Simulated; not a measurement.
Ti: the effect of functional

Crystal: Ti.

```
Ti
1.0
     0.00000    2.03000    2.03000
     2.03000    0.00000    2.03000
     2.03000    2.03000    0.00000
Ti
1
Direct
  0.00000 0.00000 0.00000
```

This isn't the form of Ti at room conditions, which is hcp.

Alike in all runs:

| Quantity | Value |
| --- | --- |
| Program | unnamed code |
| Task | band structure |
| Potentials or basis | all-electron LAPW, scalar-relativistic |
| Basis error allowed | 0.001 eV/atom |
| k mesh | 11 × 11 × 11 |
| Occupations | fermi-dirac, width 0.05 eV |
| Spin | no spin polarisation |

```tsv
functional	cutoff	pressure (GPa)
PBEsol	224 eV (chosen from the basis error)	?
LDA	224 eV (chosen from the basis error)	-5.1
r2SCAN	225 eV (chosen from the basis error)	4.3
```

Problem. What does the run with functional PBEsol give?

Solution. Pressure -0.5 GPa.

Wall times: LDA band structure, 2.7 s; PBEsol band structure, 3.8 s; r2SCAN band structure, 4.4 s. They ran on one thread of AMD EPYC 7R13 (Zen 3). Each time covers all that its run computed. The hosts were shared with other jobs. The program was a development build.
